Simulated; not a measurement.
All cells below were computed with PBEsol (plane-wave PAW, no spin polarisation, atoms fixed as given).

Task: Rank them by the largest force on an atom, smallest first.
A.
Ba2ZnWO6 (420 eV, 6×6×6 mesh on the cell that ran, as a rule the primitive one, methfessel-paxton 0.107 eV)
```
Ba Zn W O
1.0
     0.00000    4.06200    4.06200
     4.06200    0.00000    4.06200
     4.06200    4.06200    0.00000
Ba Zn W O
2 1 1 6
Cartesian
  2.0310 2.0310 2.0310
  6.0930 6.0930 6.0930
  0.0000 0.0000 0.0000
  4.0620 4.0620 4.0620
  2.1287 4.0620 4.0620
  4.0620 2.1287 4.0620
  5.9953 4.0620 4.0620
  4.0620 5.9953 4.0620
  4.0620 4.0620 2.1287
  4.0620 4.0620 5.9953
```
B.
TiBr3 (420 eV, 4×4×3 mesh on the cell that ran, as a rule the primitive one, fermi-dirac 0.1 eV)
```
Br Ti
1.0
     6.48337    0.00000    0.00000
     3.23696    5.63379    0.00000
     3.22311    1.87592    6.27889
Br Ti
6 2
Cartesian
  5.9595 6.6259 4.7613
  6.9839 0.8838 1.5176
  3.8385 2.8207 1.5270
  9.1050 4.6890 4.7519
  6.9826 4.7531 1.5176
  5.9608 2.7566 4.7613
  8.0756 6.5240 6.2701
  4.8678 0.9857 0.0088
```
C.
TaSn (420 eV, 10×10×10 mesh on the cell that ran, as a rule the primitive one, fermi-dirac 0.1 eV)
Space group Fm-3m (No. 225). a = 5.655 Å, b = 5.655 Å, c = 5.655 Å, α = 90.00°, β = 90.00°, γ = 90.00°
```tsv
atom	site	symmetry	x	y	z
Ta	4a	m-3m	0.0000	0.0000	0.0000
Sn	4b	m-3m	0.5000	0.0000	0.0000
```

Result: C (0.00 eV/Å), A (0.12 eV/Å), B (0.66 eV/Å).

Origins: Ba2ZnWO6, a known structure type with other elements, at an estimated volume; TiBr3, a database entry at a rescaled volume; TaSn, a known structure type with other elements, at an estimated volume. Caveats for one or more cells: many states at the Fermi level without spin polarisation, so a magnetic state may lie lower; the k mesh is coarse if the cell is a metal.

Run times: 3 timed runs behind this (inputs of 2 to 10 atoms) took 18 s to 1.8 min of wall time each, on one thread (processor not recorded). Launch command of the longest: `dft run input.yaml --threads 1 --pin off --max-ram 2560MiB --backend cpu --events-out ev --progress --plain --runs-dir out`. The program was a development build.
